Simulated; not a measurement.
Si with C: from mixing energies to a miscibility estimate

The calculation used DFT r2SCAN, scalar-relativistic, plane waves, PAW. (500 eV cutoff, 8×6×6 k-mesh, Gaussian smearing of 0.02 eV, no spin polarisation)

The relaxed crystal:

```yaml
crystal:
  lattice:
    - [1.91595, -3.31853, 0.00000]
    - [0.00000, 0.00000, -6.34182]
    - [5.74786, 3.31853, 0.00000]
  atoms:
    - { symbol: Si, position: [0.50000, 0.93691, 0.16667] }
    - { symbol: Si, position: [0.00000, 0.93691, 0.66667] }
    - { symbol: Si, position: [0.00000, 0.43691, 0.33333] }
    - { symbol: Si, position: [0.50000, 0.43691, 0.83333] }
    - { symbol: Si, position: [0.50000, 0.56309, 0.16667] }
    - { symbol: Si, position: [0.00000, 0.56309, 0.66667] }
    - { symbol: Si, position: [0.00000, 0.06309, 0.33333] }
    - { symbol: Si, position: [0.50000, 0.06309, 0.83333] }
```

C takes some of the 8 Si sites (atoms counted from 1 above); cell and atoms relax within the symmetry of each ordered start. Mixing energies are taken at zero smearing, per mixed site, over the two end members in this structure (P6_3/mmc (194); 20.16 and 5.66 Å³/atom), which needn't be the usual structure of either.

The lowest cell of each fraction:

| x(C) | sites with C | ΔH (meV/site) |
| --- | --- | --- |
| 0.125 | 2 | 155.8 |
| 0.250 | 5 8 | 122.0 |
| 0.500 | 2 4 7 8 | 659.1 |
| 0.750 | 1 2 4 5 6 8 | 630.0 |

Question: Read these as a regular solution, ΔH = Ω x(1 − x). What Ω does each fraction give, and does one Ω describe them?

Answer:
```json
{"x(C)": "0.125", "x(1 − x)": "0.1094", "Ω (meV)": "1424", "ideal entropy (k_B/site)": "0.377"}
{"x(C)": "0.250", "x(1 − x)": "0.1875", "Ω (meV)": "651", "ideal entropy (k_B/site)": "0.562"}
{"x(C)": "0.500", "x(1 − x)": "0.2500", "Ω (meV)": "2636", "ideal entropy (k_B/site)": "0.693"}
{"x(C)": "0.750", "x(1 − x)": "0.1875", "Ω (meV)": "3360", "ideal entropy (k_B/site)": "0.562"}
```

A least-squares fit gives Ω = 2230 meV. The values spread by 2709 meV, so the parabola is a rough summary: ordered cells differ in their arrangement as well as their fraction, and the curve can be lopsided.

Question: What does that say about mixing at finite temperature?

Answer: Ω > 0 means a miscibility gap at low temperature. With ideal entropy the free energy Ωx(1 − x) + k_BT[x ln x + (1 − x) ln(1 − x)] loses its double well at T_c = Ω/2k_B = 12940 K. At 1000 K the spinodal, x(1 − x) = k_BT/2Ω, lies at x = 0.02 and 0.98. The end members differ by 34.5 % in mean lattice spacing, so strain energy is a likely large part of Ω. A T_c this high lies beyond the melting point of nearly every solid, so on this estimate the solids dissolve only a limited amount of each other. The estimate takes small ordered cells for a random alloy and leaves out vibrations, short-range order, melting and other structures, so it gives a scale, not a phase diagram.

2 further runs of this set didn't finish or converge.

Cost: 6 runs of about 51 core-minutes in all, on Intel Xeon Processor @ 2.50GHz (Skylake/Cascade Lake) (shared hosts).